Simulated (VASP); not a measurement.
A run of VASP 6.6.1 is set up as follows.

The input INCAR:

```
PREC     = Accurate       # precision mode
ENCUT    = 520            # plane-wave cutoff, eV
EDIFF    = 1E-6           # SCF threshold, eV
ISMEAR   = -1             # smearing method
SIGMA    = 0.05           # smearing width, eV
LREAL    = False          # projectors in reciprocal space
LASPH    = True           # aspherical terms in the spheres
NELM     = 80             # most SCF steps
ALGO     = Normal         # electronic algorithm
ISIF     = 2              # what is computed and relaxed
LWAVE    = False          # write WAVECAR
LCHARG   = False          # write CHGCAR
MAGMOM   = 0 0 0 0 0 0 0 0 0 0 0 0 # initial moments
LORBIT   = 11             # projections on sites
LSORBIT  = True           # spin-orbit coupling
GGA_COMPAT= False        
METAGGA  = R2SCAN         # meta-GGA
LMIXTAU  = True         
NBANDS   = 30             # bands
```

The input KPOINTS:

```
Automatic mesh
0
Gamma
  5 5 3
```

Contents of POSCAR:

```
MgTe
1.0
    4.5200000000      0.0000000000      0.0000000000
   -2.2600000000      3.9144348251      0.0000000000
    0.0000000000      0.0000000000      7.3300000000
Te Mg
2 2
Direct
    0.6666666667      0.3333333333      0.8850000000
    0.3333333333      0.6666666667      0.3850000000
    0.6666666667      0.3333333333      0.5000000000
    0.3333333333      0.6666666667      0.0000000000
```

File KPOINTS_OPT:

```
path GMKGALHA,LM,KH
10
line-mode
reciprocal
 0.0000000000  0.0000000000  0.0000000000  G
 0.5000000000  0.0000000000  0.0000000000  M

 0.5000000000  0.0000000000  0.0000000000  M
 0.3333333333  0.3333333333  0.0000000000  K

 0.3333333333  0.3333333333  0.0000000000  K
 0.0000000000  0.0000000000  0.0000000000  G

 0.0000000000  0.0000000000  0.0000000000  G
 0.0000000000  0.0000000000  0.5000000000  A

 0.0000000000  0.0000000000  0.5000000000  A
 0.5000000000  0.0000000000  0.5000000000  L

 0.5000000000  0.0000000000  0.5000000000  L
 0.3333333333  0.3333333333  0.5000000000  H

 0.3333333333  0.3333333333  0.5000000000  H
 0.0000000000  0.0000000000  0.5000000000  A

 0.5000000000  0.0000000000  0.5000000000  L
 0.5000000000  0.0000000000  0.0000000000  M

 0.3333333333  0.3333333333  0.0000000000  K
 0.3333333333  0.3333333333  0.5000000000  H
```

Potentials or basis: VASP PAW PBE potentials, release 64 (Te, Mg).

Launch:

```console
$ cat potpaw_PBE.64/Te/POTCAR potpaw_PBE.64/Mg/POTCAR > POTCAR
$ mpirun -np 1 vasp_ncl > vasp.out
```

(1) Estimate the pressure.

(2) Predict the largest force.

## Answers

(1) 1.7 GPa.

(2) 0.242 eV/Å.

Caveat: the PAW data sets were made with another functional, which shifts forces and pressure a little.

Timing: the r2SCAN band structure with spin-orbit coupling behind this (4 atoms in its input) took 35 min of wall time on one MPI rank of Intel Xeon Platinum 8488C (Sapphire Rapids). The host was shared, so the time is rough.
